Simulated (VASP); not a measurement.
# K2S in VASP: reference runs

How does K2S come out in PBE? The cell is run as given.

All numbers are computed with VASP 6.6.1; they aren't measurements. Logs are shortened: lines on timing, memory, paths and dates and some standing lists are left out, and cuts for length are marked.

### Step 1. The undisturbed slab

The cell holds a slab with vacuum, 9 atoms: a = 5.226 Å, b = 5.226 Å, c = 25.668 Å, α = 90.00°, β = 90.00°, γ = 120.00°.

### Step 2. Single point, PBE (the (1 1 1) slab of K2S, cut from the database cell, not relaxed)

INCAR

```
SYSTEM = K2S
ALGO = Normal ; DIPOL = 0.5 0.5 0.500
EDIFF = 1E-7 ; ENCUT = 520
GGA = PE ; IDIPOL = 3
ISIF = 2 ; ISMEAR = -1
LASPH = .TRUE. ; LCHARG = .FALSE.
LDIPOL = .TRUE. ; LREAL = .FALSE.
LWAVE = .FALSE. ; NBANDS = 46
NELM = 80 ; PREC = Accurate
SIGMA = 0.05
```

KPOINTS

```
k-points
0
G
  6 6 1
  0 0 0
```

POSCAR

```
K2S
1.0
    5.2262262197      0.0000000000      0.0000000000
   -2.6131131099      4.5260446722      0.0000000000
    0.0000000000      0.0000000000     25.6679895990
K S
6 3
Direct
    0.0000000000      0.0000000000      0.2921927318
    0.3333333333      0.6666666667      0.3753156391
    0.6666666667      0.3333333333      0.4584385464
    0.0000000000      0.0000000000      0.5415614536
    0.3333333333      0.6666666667      0.6246843609
    0.6666666667      0.3333333333      0.7078072682
    0.6666666667      0.3333333333      0.3337541854
    0.3333333333      0.6666666667      0.5000000000
    0.0000000000      0.0000000000      0.6662458146
```

Potentials or basis: VASP PAW PBE potentials, release 64 (K_sv, S).

Command:

```
$ cat potpaw_PBE.64/K_sv/POTCAR potpaw_PBE.64/S/POTCAR > POTCAR
$ mpirun -np 1 vasp_std > vasp.out
```

OUTCAR:

```text
SYSTEM = K2S
   EDIFF = 1E-7
   ENCUT = 520
   GGA = PE
   ISIF = 2
   ISMEAR = -1
   LASPH = .TRUE.
   LREAL = .FALSE.
   NELM = 80
   PREC = Accurate

 ion  position               nearest neighbor table
   1  0.000  0.000  0.292-   7 3.20   7 3.20   7 3.20   2 3.70   2 3.70   2 3.70
   2  0.333  0.667  0.375-   8 3.20   7 3.20   7 3.20   7 3.20   3 3.70   3 3.70   1 3.70   1 3.70
                             1 3.70   3 3.70
   3  0.667  0.333  0.458-   8 3.20   8 3.20   8 3.20   7 3.20   4 3.70   4 3.70   4 3.70   2 3.70
                             2 3.70   2 3.70
   4  0.000  0.000  0.542-   8 3.20   8 3.20   8 3.20   9 3.20   3 3.70   3 3.70   3 3.70   5 3.70
                             5 3.70   5 3.70
   5  0.333  0.667  0.625-   8 3.20   9 3.20   9 3.20   9 3.20   6 3.70   6 3.70   4 3.70   4 3.70
                             4 3.70   6 3.70
   6  0.667  0.333  0.708-   9 3.20   9 3.20   9 3.20   5 3.70   5 3.70   5 3.70
   7  0.667  0.333  0.334-   1 3.20   1 3.20   1 3.20   2 3.20   2 3.20   2 3.20   3 3.20
   8  0.333  0.667  0.500-   2 3.20   5 3.20   3 3.20   3 3.20   4 3.20   4 3.20   4 3.20   3 3.20

   9  0.000  0.000  0.666-   6 3.20   6 3.20   6 3.20   5 3.20   5 3.20   5 3.20   4 3.20

  LATTYP: Found a hexagonal cell.
 ALAT       =     5.2262262197
 C/A-ratio  =     4.9113812759

  Lattice vectors:

 A1 = (   5.2262262197,   0.0000000000,   0.0000000000)
 A2 = (  -2.6131131099,   4.5260446722,   0.0000000000)
 A3 = (   0.0000000000,   0.0000000000,  25.6679895990)

Analysis of symmetry for initial positions (statically):
=====================================================================
 Subroutine PRICEL returns:
 Original cell was already a primitive cell.

 Routine SETGRP: Setting up the symmetry group for a
 hexagonal supercell.

 Subroutine GETGRP returns: Found 12 space group operations
 (whereof  6 operations were pure point group operations)
 out of a pool of 24 trial point group operations.

The static configuration has the point symmetry C_3v.
 The point group associated with its full space group is D_3d.

Analysis of symmetry for dynamics (positions and initial velocities):
=====================================================================
 Subroutine PRICEL returns:
 Original cell was already a primitive cell.

 Routine SETGRP: Setting up the symmetry group for a
 hexagonal supercell.

 Subroutine GETGRP returns: Found 12 space group operations
 (whereof  6 operations were pure point group operations)
 out of a pool of 24 trial point group operations.

The dynamic configuration has the point symmetry C_3v.
[... 111 lines left out ...]
   ISMEAR =    -1;   SIGMA  =   0.05  broadening in eV -4-tet -1-fermi 0-gaus
   EFERMI_NEDOS =   21; number of points for ismear=-14 and -15
   IALGO  =     38    algorithm
   IMIX   =      4    mixing-type and parameters
     AMIX     =   0.40;   BMIX     =  1.00
     AMIX_MAG =   1.60;   BMIX_MAG =  1.00
  volume/ion in A,a.u.               =      67.46       455.25
  Fermi-wavevector in a.u.,A,eV,Ry     =   0.804302  1.519911  8.801641  0.646902
  Thomas-Fermi vector in A             =   1.912333
   LORBIT       =      0    0 simple, 1 ext, 2 COOP (PROOUT), +10 PAW based schemes
   GGA     = PE    functional components
   LHFCALC =     F    Hartree Fock is set to
   AEXX    =    0.0000 exact exchange contribution
   IVDW    =     0    specifies the selected vdW correction
   LEPSILON=     F    determine dielectric tensor
   LRPA    =     F    only Hartree local field effects (RPA)
 non-spin polarized calculation
  energy-cutoff  :      520.00
  volume of cell :      607.15
 maximum number of plane-waves:     16406
 NGX is ok and might be reduce to    40
   NGX = 19   NGY = 19   NGZ = 95

 number of electron      71.9999999 magnetization

 dipolmoment           0.000000      0.000000     -0.000001 electrons x Angstroem

 Free energy of the ion-electron system (eV)
  ---------------------------------------------------
  ext. energy  EPLUGINS =         0.00000000
  ---------------------------------------------------
  free energy    TOTEN  =       -27.75346299 eV

  energy without entropy =      -27.75346299  energy(sigma->0) =      -27.75346299

 E-fermi :  -0.5972     XC(G=0):  -4.1243

 val. band max:       -1.7291578413   @ k =   0.3333   0.3333   0.0000
 cond. band min:       0.3423945372   @ k =   0.0000   0.0000   0.0000
 fundamental gap:      2.0715523785
 Fermi energy:        -0.5971850415

 k-point     1 :       0.0000    0.0000    0.0000
  band No.  band energies     occupation
      1     -31.4764      2.00000
      2     -31.4764      2.00000
      3     -30.9287      2.00000
      4     -30.9160      2.00000
      5     -30.8863      2.00000
      6     -30.8569      2.00000
[... 332 lines left out ...]
     45       3.7239      0.00000
     46       3.9655      0.00000

------------------------ aborting loop because EDIFF is reached ----------------------------------------

 vacuum level on the upper side and lower side of the slab       (xc-potential included)        -0.152        -0.153

  FORCE on cell =-STRESS in cart. coord.  units (eV):
  Direction    XX          YY          ZZ          XY          YZ          ZX
  --------------------------------------------------------------------------------------
  -------------------------------------------------------------------------------------
  Total       -0.4305340     -0.4305340      0.8407268      0.0000000      0.0000000      0.0000000
  in kB       -1.1361068     -1.1361068      2.2185366      0.0000000      0.0000000      0.0000000
  external PRESSURE =      -0.0178924 kB  Pullay stress =       0.0000000 kB

 VOLUME and BASIS-vectors are now :
 -----------------------------------------------------------------------------
  energy-cutoff  :      520.00
  volume of cell :      607.15
      direct lattice vectors                 reciprocal lattice vectors
     5.226226220  0.000000000  0.000000000     0.191342655  0.110471733  0.000000000
    -2.613113110  4.526044672  0.000000000     0.000000000  0.220943467  0.000000000
     0.000000000  0.000000000 25.667989599     0.000000000  0.000000000  0.038959031

 POSITION                                       TOTAL-FORCE (eV/Angst)
 -----------------------------------------------------------------------------------
      0.00000      0.00000      7.50000         0.000000     -0.000000     -0.012409
     -0.00000      3.01736      9.63360         0.000000      0.000000      0.024999
      2.61311      1.50868     11.76720        -0.000000      0.000000      0.005658
      0.00000      0.00000     13.90079         0.000000     -0.000000     -0.005658
     -0.00000      3.01736     16.03439         0.000000      0.000000     -0.024999
      2.61311      1.50868     18.16799        -0.000000      0.000000      0.012409
      2.61311      1.50868      8.56680         0.000000     -0.000000     -0.109983
     -0.00000      3.01736     12.83399         0.000000      0.000000      0.000000
      0.00000      0.00000     17.10119        -0.000000      0.000000      0.109983
 -----------------------------------------------------------------------------------
    total drift:                                0.000000     -0.000000     -0.000037

  FREE ENERGIE OF THE ION-ELECTRON SYSTEM (eV)
  ---------------------------------------------------
  free  energy   TOTEN  =       -27.7534629870 eV

  energy  without entropy=      -27.7534629860  energy(sigma->0) =      -27.75346299

 vacuum level on the upper side and lower side of the slab         1.288         1.288
```

Wall time 4.1 min (1 thread of Intel Xeon 6975P-C (Granite Rapids), shared host); peak memory 0.69 GiB.

Results:

```yaml
Free_energy: -27.7535 eV
Largest_force: 0.110 eV/Å
Band_gap_on_the_k_mesh: 2.07 eV, indirect (least direct gap 2.16 eV)
```

Forces in eV/Å, atoms in the order of the input:
```
K    0.000  0.000 -0.012
K    0.000  0.000  0.025
K    0.000  0.000  0.006
K    0.000  0.000 -0.006
K    0.000  0.000 -0.025
K    0.000  0.000  0.012
S    0.000  0.000 -0.110
S    0.000  0.000  0.000
S    0.000  0.000  0.110
```
